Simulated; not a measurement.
**TiSi: energy and stress against strain**

This session takes TiSi and sets out to see how energy and stress answer to the strain pattern (1, 1, 0, 0, 0, 0).

Method: DFT PBEsol, scalar-relativistic, plane waves, PAW.

2 further runs of the same task are left out: 2 set aside as unsound or not needed. Runs told in other sessions of the task aren't counted.

### 1 Starting point

It takes space group Cmmm (No. 65, orthorhombic). The conventional cell has a = 3.606 Å, b = 4.132 Å, c = 3.793 Å, α = 90.00°, β = 90.00°, γ = 90.00°. Around Ti (site symmetry mmm) lie 8 Si at 2.62 to 2.80 Å and 4 Ti at 2.74 Å. Around Si (site symmetry mmm) lie 8 Ti at 2.62 to 2.80 Å and 4 Si at 2.74 Å.

As a file:

```cif
data_structure
_symmetry_space_group_name_H-M 'P 1'
_symmetry_Int_Tables_number 1
_cell_length_a 3.7932
_cell_length_b 2.7420
_cell_length_c 2.7420
_cell_angle_alpha 82.218
_cell_angle_beta 90.000
_cell_angle_gamma 90.000
_cell_volume 28.26
loop_
_atom_site_label
_atom_site_type_symbol
_atom_site_fract_x
_atom_site_fract_y
_atom_site_fract_z
_atom_site_occupancy
Ti1 Ti 0.00000 0.05073 0.05073 1
Si1 Si 0.50000 0.55077 0.55077 1
```

It goes back to an entry of the Materials Project, which need not be the stable form.

This cell was relaxed beforehand with the same method: volume 14.13 Å³/atom, gap on the mesh none (metal).

### 2 The reference cell

The reference gives a free energy of -3096.6399 eV, pressure 0.01 GPa, largest force 0.000 eV/Å and gap on the mesh none (metal). It was computed beforehand with the settings of the runs below.

### 3 Setting up energy and stress against strain

The cell is strained by ε times the Voigt pattern (1, 1, 0, 0, 0, 0) (xx, yy, zz, yz, xz, xy; engineering shear), with fractional coordinates fixed (clamped ions). The stress on the pattern is the sum of the stress components weighted by it, tension positive.

### 4 At ε = -0.1500

input.yaml reads:

```yaml
crystal:
  lattice:
    - [3.2241899554, 0.0, 0.0]
    - [0.0, 1.5324187465, 2.0659937855]
    - [0.0, -1.5324187465, 2.0659937855]
  atoms:
    - { symbol: Ti, position: [0.0, 0.0507344298, 0.0507344298] }
    - { symbol: Si, position: [0.5, 0.5507655702, 0.5507655702] }
basis:
  ecutwfc: 420
kpoints:
  mp_grid: { grid: [16, 22, 22] }
hamiltonian:
  xc: pbesol
scf:
  occupations: { method: gaussian, width: 0.15 }
output:
  forces: true
  stress: true
  eigenvalues: true
```

Command:

```sh
dft run input.yaml --threads 1 --pin off --max-ram 2560MiB --backend cpu --events-out ev --progress --plain --runs-dir out
```

Log (excerpt; [...] marks lines left out):

```text
Warning: RAYON_NUM_THREADS=1 ignored (pool sized by the plan → 1); use --threads N
[...]
Pseudopotentials: kind: paw
Pseudopotential: Ti, paw, valence charge 12, recommended cutoff 420 eV (normal), Ti.paw
Pseudopotential: Si, paw, valence charge 4, recommended cutoff 420 eV (normal), Si.paw
Functional definition: PBEsol
[...]
Crystal: 2 atoms, lattice volume = 20.415 Å³
Basis set: ecut = 420 eV, 389 PW (Γ), exchange–correlation on 48×36×36 points (8 copies of the dense FFT grid, shifted against one another)
Bands: 12, of which v1, the nominal top of the filled ones, is band 8 counted from 1 (7 counted from 0)
Symmetry: 4 space group operations
Space group: Amm2 (ITA 38), of the structure as read, at distance tolerance 2.7e-5 Å
k-points: 1197 of 7744 (time reversal used)
[...]
SCF iter   1: F=—  HF=-3094.306161 eV  |F-HF|=—  |Δ(HF+E_count)|=         —  Δρ=9.49e-3  dr2=1.09e-2  ethr=1.77e-3  ⟨swp⟩=5.0  Hψ=77071  notcnv=0
[...]
SCF iter   6: F=-3094.302861 eV  HF=-3094.302861 eV  |F-HF|=8.69e-10  |Δ(HF+E_count)|=   9.39e-9  Δρ=3.04e-6  dr2=1.01e-9  ethr=1.98e-10  ⟨swp⟩=1.8  Hψ=45839  notcnv=0
[...]
SCF converged after 6 iterations
Free energy (F): -3094.302861 eV
[...]
E sigma→0 (E₀):  -3094.297109 eV
Entropy (-TS):   -0.011505 eV (-5.753 meV/atom)
Fermi energy:    19.273199 eV
[...]
--- Forces (eV/Å), atoms counted from 1 ---
  atom   1  Ti    -0.00000000    -0.00000000     0.00028098
  atom   2  Si     0.00000000    -0.00000000    -0.00028092
[...]
--- Stress (GPa, compression-positive) ---
      128.146789      -0.000000      -0.000000
       -0.000000     128.414804       0.000000
       -0.000000       0.000000      54.844492
  P = ⅓ Tr σ = 103.8020 GPa (1038.020 kbar)
--- Band table (eV; the first three rows and the last of 1197) ---
  k-point 0: bands = ["-36.0838", "-12.7423", "-12.0512", "-11.7228", "6.0686", "16.0328", "18.1783", "19.6976", "21.3490", "22.2607", "23.2388", "27.1086"]
[...]
```

It took 18 s on 1 thread of Intel Xeon Platinum 8488C (Sapphire Rapids), shared host; peak memory 0.73 GiB.

### 5 ε = 0.1125

input.yaml, as its differences from that of step 4:

```diff
@@ -2,5 +2,5 @@
   lattice:
-    - [3.2241899554, 0.0, 0.0]
-    - [0.0, 1.5324187465, 2.0659937855]
-    - [0.0, -1.5324187465, 2.0659937855]
+    - [4.2198956769, 0.0, 0.0]
+    - [0.0, 2.0056657123, 2.0659937855]
+    - [0.0, -2.0056657123, 2.0659937855]
   atoms:
```

Command:

```sh
dft run input.yaml --threads 1 --pin off --max-ram 2560MiB --backend cpu --events-out ev --progress --plain --runs-dir out
```

Log (excerpt; [...] marks lines left out):

```text
Warning: RAYON_NUM_THREADS=1 ignored (pool sized by the plan → 1); use --threads N
[...]
Pseudopotentials: kind: paw
Pseudopotential: Ti, paw, valence charge 12, recommended cutoff 420 eV (normal), Ti.paw
Pseudopotential: Si, paw, valence charge 4, recommended cutoff 420 eV (normal), Si.paw
Functional definition: PBEsol
[...]
Crystal: 2 atoms, lattice volume = 34.972 Å³
Basis set: ecut = 420 eV, 675 PW (Γ), exchange–correlation on 60×40×40 points (8 copies of the dense FFT grid, shifted against one another)
Bands: 12, of which v1, the nominal top of the filled ones, is band 8 counted from 1 (7 counted from 0)
Symmetry: 4 space group operations
Space group: Amm2 (ITA 38), of the structure as read, at distance tolerance 3.3e-5 Å
k-points: 1197 of 7744 (time reversal used)
[...]
the search or the solves at the SCF's close seem to have found levels that the self-consistency loop had missed (the run counts 2). By its estimate they hold under 1e-12 electrons; where the run keeps them, the occupations were computed again with them
[...]
SCF converged after 6 iterations
Free energy (F): -3096.055136 eV
[...]
E sigma→0 (E₀):  -3096.047938 eV
Entropy (-TS):   -0.014396 eV (-7.198 meV/atom)
Fermi energy:    10.865281 eV
[...]
--- Forces (eV/Å), atoms counted from 1 ---
  atom   1  Ti     0.00000000     0.00000000     0.00005751
  atom   2  Si     0.00000000     0.00000000    -0.00005754
[...]
--- Stress (GPa, compression-positive) ---
      -25.556917       0.000000       0.000000
        0.000000     -18.938429       0.000000
        0.000000       0.000000     -17.545165
  P = ⅓ Tr σ = -20.6802 GPa (-206.802 kbar)
--- Band table (eV; the first three rows and the last of 1197) ---
  k-point 0: bands = ["-46.0371", "-22.5163", "-22.1405", "-22.1181", "-0.0773", "8.5029", "8.5318", "9.7452", "12.4496", "12.5499", "13.5191", "15.0002"]
[...]
```

Run time: 36 s. Hardware: 1 thread of Intel Xeon Platinum 8488C (Sapphire Rapids), shared host; peak memory 0.94 GiB.

### 6 ε = -0.0750

input.yaml, as its differences from that of step 5:

```diff
@@ -2,5 +2,5 @@
   lattice:
-    - [4.2198956769, 0.0, 0.0]
-    - [0.0, 2.0056657123, 2.0659937855]
-    - [0.0, -2.0056657123, 2.0659937855]
+    - [3.5086773044, 0.0, 0.0]
+    - [0.0, 1.6676321653, 2.0659937855]
+    - [0.0, -1.6676321653, 2.0659937855]
   atoms:
```

Command:

```sh
dft run input.yaml --threads 1 --pin off --max-ram 2560MiB --backend cpu --events-out ev --progress --plain --runs-dir out
```

Log (excerpt; [...] marks lines left out):

```text
[...]
SCF converged after 6 iterations
Free energy (F): -3096.177317 eV
[...]
E sigma→0 (E₀):  -3096.171263 eV
Entropy (-TS):   -0.012109 eV (-6.054 meV/atom)
Fermi energy:    16.275789 eV
[...]
--- Forces (eV/Å), atoms counted from 1 ---
  atom   1  Ti    -0.00000000     0.00000000     0.00025271
  atom   2  Si    -0.00000000    -0.00000000    -0.00025265
[...]
--- Stress (GPa, compression-positive) ---
       43.279913      -0.000000      -0.000000
       -0.000000      41.310993       0.000000
       -0.000000       0.000000      20.475599
  P = ⅓ Tr σ = 35.0222 GPa (350.222 kbar)
--- Band table (eV; the first three rows and the last of 1197) ---
  k-point 0: bands = ["-39.6189", "-16.2040", "-15.6450", "-15.4515", "3.6620", "13.4654", "15.0645", "15.3010", "18.2215", "19.3873", "19.5272", "22.6634"]
[...]
```

Wall time 28 s (1 thread of Intel Xeon Platinum 8488C (Sapphire Rapids), shared host); peak memory 0.8 GiB.

### 7 Point ε = 0.0375

input.yaml, as its differences from that of step 6:

```diff
@@ -2,5 +2,5 @@
   lattice:
-    - [3.5086773044, 0.0, 0.0]
-    - [0.0, 1.6676321653, 2.0659937855]
-    - [0.0, -1.6676321653, 2.0659937855]
+    - [3.9354083279, 0.0, 0.0]
+    - [0.0, 1.8704522935, 2.0659937855]
+    - [0.0, -1.8704522935, 2.0659937855]
   atoms:
@@ -20 +20,5 @@
   eigenvalues: true
+  write_density: true
+  write_potential: true
+  elf: true
+  volumetric_format: npy
```

Command:

```sh
dft run input.yaml --threads 1 --pin off --max-ram 2560MiB --backend cpu --events-out ev --progress --plain --runs-dir out
```

Log (excerpt; [...] marks lines left out):

```text
Warning: RAYON_NUM_THREADS=1 ignored (pool sized by the plan → 1); use --threads N
[...]
Pseudopotentials: kind: paw
Pseudopotential: Ti, paw, valence charge 12, recommended cutoff 420 eV (normal), Ti.paw
Pseudopotential: Si, paw, valence charge 4, recommended cutoff 420 eV (normal), Si.paw
Functional definition: PBEsol
[...]
Crystal: 2 atoms, lattice volume = 30.416 Å³
Basis set: ecut = 420 eV, 589 PW (Γ), exchange–correlation on 54×40×40 points (8 copies of the dense FFT grid, shifted against one another)
Bands: 12, of which v1, the nominal top of the filled ones, is band 8 counted from 1 (7 counted from 0)
Symmetry: 4 space group operations
Space group: Amm2 (ITA 38), of the structure as read, at distance tolerance 3.1e-5 Å
k-points: 1197 of 7744 (time reversal used)
[...]
the search or the solves at the SCF's close seem to have found levels that the self-consistency loop had missed (the run counts 1). By its estimate they hold under 1e-12 electrons; where the run keeps them, the occupations were computed again with them
[...]
SCF converged after 6 iterations
Free energy (F): -3096.558939 eV
[...]
E sigma→0 (E₀):  -3096.552422 eV
Entropy (-TS):   -0.013033 eV (-6.517 meV/atom)
Fermi energy:    12.780933 eV
[...]
--- Forces (eV/Å), atoms counted from 1 ---
  atom   1  Ti     0.00000000     0.00000000     0.00012391
  atom   2  Si     0.00000000     0.00000000    -0.00012393
[...]
--- Stress (GPa, compression-positive) ---
      -12.308600       0.000000       0.000000
        0.000000      -9.990480       0.000000
        0.000000       0.000000      -7.234718
  P = ⅓ Tr σ = -9.8446 GPa (-98.446 kbar)
--- Band table (eV; the first three rows and the last of 1197) ---
  k-point 0: bands = ["-43.8057", "-20.3170", "-19.8859", "-19.8065", "1.1403", "10.2994", "10.6948", "11.5543", "14.4865", "14.8995", "15.7736", "17.9746"]
[...]
```

It took 34 s on 1 thread of Intel Xeon Platinum 8488C (Sapphire Rapids), shared host; peak memory 0.85 GiB.

Axes a, b and c in the maps are those of this run's conventional cell (a, b, c = 3.741, 4.132, 3.935 Å).

Density in a lattice plane of the grid's cell (edges 3.74 and 3.94 Å, at 0.051 of the third edge), which holds Ti and Si.

Ten even steps from ' ' (0.05 e/Å³) to '@' (10.13 e/Å³):
```
@@%%##==..                          ..==##%%
##**==::..                          ..::==**
----::..                              ..::--
..                                          
                                            
                                            
                                            
                                            
                                            
                                            
                                            
                                            
                                            
                                            
                                            
..                                          
----::..                              ..::--
##**==::..                          ..::==**
@@%%##==..                          ..==##%%
@@@@##++::                          ::++##@@
```
Columns run along the first of these edges and rows up along the second, over one cell in 22 and 20 even steps from the bottom left corner. Atoms in the plane (fractional): Ti at (0.00, 0.00), Si at (0.50, 0.50).

ELF in the same plane.

Ten even steps from ' ' (0.00) to '@' (0.82):
```
..::++**++::  ..::--======--::..  ::++**++::
****##**==......--==++**++==--......==**##**
%%%%##++::....--++**##%%##**++--....::++##%%
++++--::....--++##%%@@@@@@%%##++--....::--++
........::--++##@@@@@@@@@@@@@@##++--::......
......::--++##%%@@@@@@@@@@@@@@%%##++--::....
..::::==++##%%%%%%####**####%%%%%%##++==::::
::----++**##%%##**++======++**##%%##**++----
----==++##%%%%**==--======--==**%%%%##++==--
----==++##%%##**==--++**++--==**##%%##++==--
----==++##%%%%**==--======--==**%%%%##++==--
::----++**##%%##**++======++**##%%##**++----
..::::==++##%%%%%%####**####%%%%%%##++==::::
......::--++##%%@@@@@@@@@@@@@@%%##++--::....
........::--++##@@@@@@@@@@@@@@##++--::......
++++--::....--++##%%@@@@@@%%##++--....::--++
%%%%##++::....--++**##%%##**++--....::++##%%
****##**==......--==++**++==--......==**##**
..::++**++::  ..::--======--::..  ::++**++::
  ..==**++::......----==----......::++**==..
```
Columns run along the first of these edges and rows up along the second, over one cell in 22 and 20 even steps from the bottom left corner. Atoms in the plane (fractional): Ti at (0.00, 0.00), Si at (0.50, 0.50).

Both are smooth fields of the valence electrons: close to the nuclei they are not physical.

Maxima of ELF outside the ion cores: 0.82 beside Si, off the lines to its neighbours, 1.0 Å from Si.

### 8 Results of the scan

Collected from the runs (energy zero: the undisturbed cell):

```tsv
ε	ΔE (meV/atom)	stress on the pattern (GPa)	pressure (GPa)
-0.1500	1168.5	-256.56	103.8
-0.0750	231.3	-84.59	35.0
0.0000	0.0	-0.05	0.0
0.0375	40.5	22.30	-9.8
0.1125	292.4	44.50	-20.7
```

### 9 Outcome

```
                                                              quantity    value
slope of the stress at ε = 0, from the points at -0.0750, 0 and 0.0375  773 GPa
```

The slope of the stress at zero strain, 773 GPa, estimates C11 + C22 + 2 C12 with clamped ions in this Cartesian frame; letting the atoms relax could not make it stiffer. The step is wide, so higher orders mix in. No sampled point lies below the undisturbed cell.
